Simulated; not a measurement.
# Al2Si2O7: Field gradients at the nuclei

The cell is a computed structure from the Materials Project (it need not be an observed phase), atoms as given.

```
Al Si O
1.0
     3.44935   -3.82600    0.00000
     3.44935    3.82600    0.00000
    -3.43893    0.00000    8.74317
Al Si O
4 4 14
Direct
  0.60132 0.75000 0.97857
  0.25000 0.39868 0.52143
  0.75000 0.60132 0.47857
  0.39868 0.25000 0.02143
  0.51366 0.00773 0.70459
  0.00773 0.51366 0.20459
  0.99227 0.48634 0.79541
  0.48634 0.99227 0.29541
  0.86517 0.70796 0.89433
  0.51763 0.69751 0.60530
  0.18284 0.81716 0.25000
  0.29204 0.13483 0.60567
  0.44995 0.98715 0.86606
  0.30249 0.48237 0.89470
  0.98715 0.44995 0.36606
  0.01285 0.55005 0.63394
  0.69751 0.51763 0.10530
  0.55005 0.01285 0.13394
  0.70796 0.86517 0.39433
  0.81716 0.18284 0.75000
  0.48237 0.30249 0.39470
  0.13483 0.29204 0.10567
```

Atoms are numbered from 1 in the order listed; like atoms form one site, named after its first atom.

Level of theory: DFT, PBE, plane waves and PAW (field gradients read without the response of the frozen cores, which leaves them typically 4 to 6 % off), scalar-relativistic, 420 eV cutoff, Γ-centred 5×5×3 k-points, Fermi–Dirac smearing 0.02 eV.

V_zz is the principal component of the electric field gradient with the largest magnitude, η = (V_xx − V_yy)/V_zz and C_Q = eQV_zz/h. ν_Q = 3|C_Q|/[2I(2I − 1)].

²⁷Al: I = 5/2, Q = 146.6 mb; ¹⁷O: I = 5/2, Q = -25.58 mb. Quadrupole moments are those of Pyykkö's year-2017 table.

(1) What field gradients does the calculation give at each kind of site?

Answers

(1) 

```tsv
site	atoms (order as listed)	first shell	C_Q (MHz)	η	ν_Q (MHz)
Al	1, 2, 3, 4	5 O at 1.74–1.91 Å	-9.29	0.43	1.39
O9	9, 12, 19, 22	1 Si at 1.59 Å, 1 Al at 1.74 Å, angle 143°	-4.77	0.30	0.715
O10	10, 14, 17, 21	1 Si at 1.65 Å, 2 Al at 1.82–1.90 Å	4.08	0.91	0.613
O11	11, 20	2 Si at 1.62 Å, angle 145°; also 2 Al at 3.35 Å	-6.00	0.24	0.900
O13	13, 15, 16, 18	1 Si at 1.65 Å, 2 Al at 1.82–1.91 Å	-3.78	0.95	0.567
```

At O9 and O11 V_zz runs parallel to the line that joins its two neighbours (within 7°) in each case. At Al V_zz points along its shortest bond, to O (within 12°).

Si has no stable isotope with a ground-state quadrupole moment in the table, so these sites are left out.

At this cell the PBE pressure is 7 GPa, so with PBE the cell would grow if it were relaxed. The entry's cell may itself be off. The largest force is 0.3 eV/Å, so the atoms aren't at the calculated equilibrium and relaxing them would move these values. Where η is near 1 the sign of V_zz means little.

Hardware: 1 thread of Intel Xeon Platinum 8488C (Sapphire Rapids) (x86_64; 16 cores open to the job, memory cap 3.0 GiB, no GPU), a shared host with a load of 0.1 a core. Wall time 25 s, CPU time 25 s, peak memory 0.68 GiB.
